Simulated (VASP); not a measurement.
# CaGaSiH under changes of volume

One of the cells (17.604 Å³/atom); the others are scaled copies at fixed shape and fractional positions:

```
Ga Ca Si H
1.0
     4.11819    0.00000    0.00000
    -2.05910    3.56646    0.00000
     0.00000    0.00000    4.79434
Ga Ca Si H
1 1 1 1
Cartesian
  0.0000 0.0000 2.6695
  0.0000 2.3776 0.0000
  2.0591 1.1888 2.0793
  0.0000 0.0000 4.4348
```

```yaml
Program: VASP 6.6.1
Functional: PBE
Potentials_or_basis: VASP PAW PBE potentials, release 64 (Ga_d, Ca_sv, Si, H)
Cutoff: 520 eV
k_mesh: 8 × 8 × 6
Occupations: fermi-dirac, width 0.05 eV
Spin: no spin polarisation
```

```tsv
volume (Å³/atom)	energy over the lowest point (meV/atom)	pressure (GPa)	gap on the mesh (eV)	largest force (eV/Å)
16.223	14.13	4.6	0.19	0.185
16.569	?	?	?	?
16.914	1.06	1.5	0.24	0.079
17.604	0.00	-1.0	0.28	0.025
17.949	3.26	-2.1	0.30	0.051
18.294	8.71	-3.1	0.32	0.088
```

Task: What does the run at 16.569 Å³/atom give?

Result: Energy over the lowest point 5.94 meV/atom; pressure 2.9 GPa; gap on the mesh 0.22 eV; largest force 0.130 eV/Å.

Worked out: A Birch-Murnaghan fit of order 3 (a polynomial in V^(-2/3)) to the other rows has its minimum at 17.32 Å³/atom with B0 = V·E''(V) = 62 GPa and B' = 4.1 at fixed shape and positions, which overstates the stiffness. It gives 5.92 meV/atom at 16.569 Å³/atom, against the run's 5.94, and -dE/dV = 3.0 GPa, against 2.9. A straight line through the other rows of the gap, of slope 1.07 eV per unit of ln V, gives 0.21 eV, against the run's 0.22.

Energies are extrapolated to zero smearing.

A mesh can miss the band edges. Spin-orbit coupling on Ga is left out.

Cost: 6 timed runs behind this (PBE equation of state; inputs of 4 atoms) needed 35 to 40 s of wall time each (median 38 s), on one MPI rank of Intel Xeon 6975P-C (Granite Rapids). Launch command: `mpirun -np 1 vasp_std > vasp.out`. The hosts were shared with other jobs, which can slow a run.
